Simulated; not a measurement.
AgI, DFT, PBEsol, all-electron LAPW, scalar-relativistic, run on 1 thread of Intel(R) Xeon(R) 6975P-C (Granite Rapids) on a shared host.

The cell is COD entry 1509386, as deposited and not checked against the literature; nothing was relaxed. The listed cell was then made from it by scaling, straining or moving an atom.

Command: `dft run input.yaml --threads 1 --pin off --max-ram 3072MiB --backend cpu --events-out ev --progress --plain --runs-dir out`

```yaml
crystal:
  lattice:
    - [0.06067, 3.063835, 3.063835]
    - [3.063835, 0.06067, 3.063835]
    - [3.063835, 3.063835, 0.06067]
  atoms:
    - { symbol: Ag, position: [0.0, 0.0, 0.0] }
    - { symbol: I, position: [0.5, 0.5, 0.5] }
kpoints:
  mp_grid: { grid: [8, 8, 8] }
  band_path:
    path:
      - [0.0, 0.0, 0.0]
      - [0.5, 0.5, 0.5]
      - [0.2451701269, 0.5, 0.7548298731]
      - [-0.2451701269, 0.2451701269, 0.5]
      - [0.0, 0.0, 0.5]
      - [0.0, 0.0, 0.0]
      - [-0.3725850634, 0.0, 0.3725850634]
      - [0.0, 0.3725850634, 0.6274149366]
      - [0.0, 0.5, 0.5]
    npoints: 5
scf:
  occupations: { method: fermi_dirac, width: 0.01 }
hamiltonian:
  xc: pbesol
  pseudopotentials: { kind: all_electron, lapw: { basis_error: 0.00025 } }
output:
  forces: true
  stress: true
  eigenvalues: true
```

Question: How large is the problem that the program sets up?

Answer: 65 irreducible k-points, 477 plane waves at Γ, 27 bands.

Question: About how long does it take, and how much memory does it use?

Answer: 13 s of wall time for 7 SCF iterations, with a peak of 0.51 GiB. Times on shared machines scatter by tens of per cent.
